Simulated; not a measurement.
# Defect calculation, host InP

Theory: DFT PBE, scalar-relativistic, plane waves, PAW. (420 eV cutoff, 2×2×2 k-mesh, shifted by half a step, Gaussian smearing of 0.02 eV, collinear spin)

Host crystal, relaxed:

```
In P
1.0
     0.00000    2.97989    2.97989
     2.97989    0.00000    2.97989
     2.97989    2.97989    0.00000
In P
1 1
Direct
  0.00000 0.00000 0.00000
  0.25000 0.25000 0.25000
```

Supercell of 32 atoms, rows in host cell vectors: 1 -3 1; -3 1 1; 1 1 -3. Atoms relax at the host's cell from a start displaced at random by 0.06 Å near the defect, so other minima may exist. The cell is small, so energies carry finite-size errors of tenths of an eV. The host's Kohn–Sham gap is 0.44 eV. Atoms are taken from and returned to the elements' standard states. Charged cells are corrected for image charges with the computed static dielectric tensor (mean 15.1) and aligned with the host's potential at far atoms (alignment terms reach 0.26 eV; the program doubts the alignment in some charges, where it is up to 0.26 eV). No band-filling term is added, and the Fermi level counts from the host's valence band top.

Starting moments were lost in some runs.

The defect is an interstitial at (0.500, 0.500, 0.500) of the host cell.

| charge | E_f at the valence band top (eV) | over the neutral state (eV) | moment (μB) | largest move (Å) | atoms near the site |
| --- | --- | --- | --- | --- | --- |
| +1 | 0.55 | -1.25 | 0.00 | 0.07 | 3 P at 2.53 Å, 1 P at 2.55 Å, 2 In at 3.04 Å, 2 In at 3.05 Å, 2 In at 3.06 Å |
| 0 | 1.80 | 0.00 | 0.49 | 0.08 | 1 P at 2.50 Å, 2 P at 2.51 Å, 1 P at 2.52 Å, 2 In at 3.04 Å, 1 In at 3.05 Å, 3 In at 3.06 Å |

Among the charges computed the stable one is +1 at the valence band top and stays so across the gap. In charge 0 the extra carrier would gain by moving to a band edge of the host, so it isn't bound in the gap. In charge 0 the cell has partly filled bands: a level of the defect may be part filled, the carrier may sit in the host's bands, or levels may cross between the k points, so transitions that involve it are doubtful. Other sites of the defect weren't tried. Fractional moments come from partly filled bands of the small cell.

Q: Which element is it? Judge by the nearest distance in charge 0 and covalent radii.
A. As
B. Ca
C. Cs
D. Cu
E. O

A: D. The nearest neighbour is P at 2.50 Å, and the summed covalent radii with P are 2.26 Å for As, 2.83 Å for Ca, 3.51 Å for Cs, 2.39 Å for Cu, 1.73 Å for O, so Cu fits best. Bonds can miss such sums by a tenth of an ångström or more.

Timing: 6 of the runs behind this took 5.4 s to 7.6 min of wall time each (median 21 s), on 1 to 4 threads of Arm Neoverse V1 or Arm Neoverse V2 (where recorded). For example: PBE single point (32 atoms), 11 s on 4 threads; PBE relaxation (2 runs, 33 atoms), 6.2 to 7.6 min each on 4 threads. Launch command of the longest: `dft run input.yaml --threads 4 --pin off --max-ram 10240MiB --backend cpu --events-out ev --progress --plain --runs-dir out`. This isn't a like-for-like benchmark. Some machines were shared, so the times are rough. The program was a development build.
